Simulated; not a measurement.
Input and command of a calculation (plane waves; scalar-relativistic PAW potentials unless the input names others):

```yaml
crystal:
  lattice:
    - [4.1441162574, 0.0, 0.0]
    - [0.0, 4.1441162574, 0.0]
    - [0.0, 0.0, 26.8079956693]
  atoms:
    - { symbol: In, position: [0.0, 0.0, 0.2748242783], spin: 2.0 }
    - { symbol: As, position: [0.5, 0.0, 0.3393102412] }
    - { symbol: Ga, position: [0.5, 0.5, 0.3897739539] }
    - { symbol: As, position: [0.0, 0.5, 0.4406618133] }
    - { symbol: In, position: [0.0, 0.0, 0.4999999983] }
    - { symbol: As, position: [0.5, 0.0, 0.5593381856] }
    - { symbol: Ga, position: [0.5, 0.5, 0.610226047] }
    - { symbol: As, position: [0.0, 0.5, 0.660689759] }
    - { symbol: In, position: [0.0, 0.0, 0.7251757234] }
basis:
  ecutwfc: 420
kpoints:
  mp_grid: { grid: [8, 8, 1] }
hamiltonian:
  xc: pbesol
scf:
  occupations: { method: gaussian, width: 0.1 }
  max_iter: 100
output:
  forces: true
  eigenvalues: true
efield:
  axis: 3
  dipole_correction: true
  ramp_width: 0.04
```

```bash
dft run input.yaml --threads 1 --pin off --max-ram 2560MiB --backend cpu --events-out ev --progress --plain --runs-dir out
```

What is wrong with this input?

The program refuses it, because of a moment without spin polarisation (crystal.atoms[0].spin: not typed → 2.0). Without that key it is accepted.

Abridged log:
```
Error: inconsistent input (magnetization.spin_polarized): false but per-atom `spin:`, `per_species`, `initial_magnetization`, `magnetic_field`, or `spin_locking` is set
```